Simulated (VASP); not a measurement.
Crystal: H4BrN.

```
Br N H
1.0
     4.00000    0.00000    0.00000
     0.00000    4.00000    0.00000
     0.00000    0.00000    4.00000
Br N H
1 1 4
Direct
  0.50000 0.50000 0.50000
  0.00000 0.00000 0.00000
  0.85200 0.14800 0.85200
  0.85200 0.85200 0.14800
  0.14800 0.85200 0.85200
  0.14800 0.14800 0.14800
```

| Property | Result |
| --- | --- |
| Program | VASP 6.6.1 |
| Task | single point |
| Functional | PBE |
| Potentials or basis | VASP PAW PBE potentials, release 64 (Br, N, H) |
| Cutoff | 520 eV |
| k mesh | 7 × 7 × 7 |
| Occupations | fermi-dirac, width 0.05 eV |
| Spin | no spin polarisation |

On this cell: pressure 3.1 GPa; largest force 0.590 eV/Å; band gap on the k mesh 4.25 eV, indirect (least direct gap 4.32 eV).

The same run follows on a disturbed copy (atoms moved at random, drawn with an rms of 0.05 Å):

```xyz
6
Lattice="4.0000 0.0000 0.0000 0.0000 4.0000 0.0000 0.0000 0.0000 4.0000" Properties=species:S:1:pos:R:3 pbc="T T T"
Br    2.0670    2.0336    2.0450
N    -0.0177    0.0069   -0.0853
H     3.4082    0.6358    3.4134
H     3.3694    3.4267    0.5616
H     0.5649    3.3816    3.4155
H     0.5876    0.6183    0.5938
```

Q: What does the disturbed cell give?

A: The energy moves by +36.2 meV/atom; pressure 2.7 GPa; largest force 4.891 eV/Å; band gap on the k mesh 4.18 eV, indirect (least direct gap 4.21 eV).

Forces on the atoms (eV/Å):
```
Br  -0.139 -0.033 -0.237
N    0.520  0.516  4.836
H   -1.124  1.074 -1.631
H    0.250  0.298 -0.438
H    1.129 -0.947 -1.475
H   -0.636 -0.909 -1.056
```

Stress tensor (GPa, compression positive):
```
 3.06 -5.42 -0.70
-5.42  2.83 -1.44
-0.70 -1.44  2.24
```

Caveats: an odd mesh through Γ misses points on the zone boundary, where band edges often lie.

Timing: of two timed runs behind this (PBE single point; inputs of 6 atoms), the shorter needed 12 s of wall time and the longer 82 s, on one MPI rank of AMD EPYC 9R45 (Zen 5). Launch command: `mpirun -np 1 vasp_std > vasp.out`. The hosts were shared with other jobs, which can slow a run.
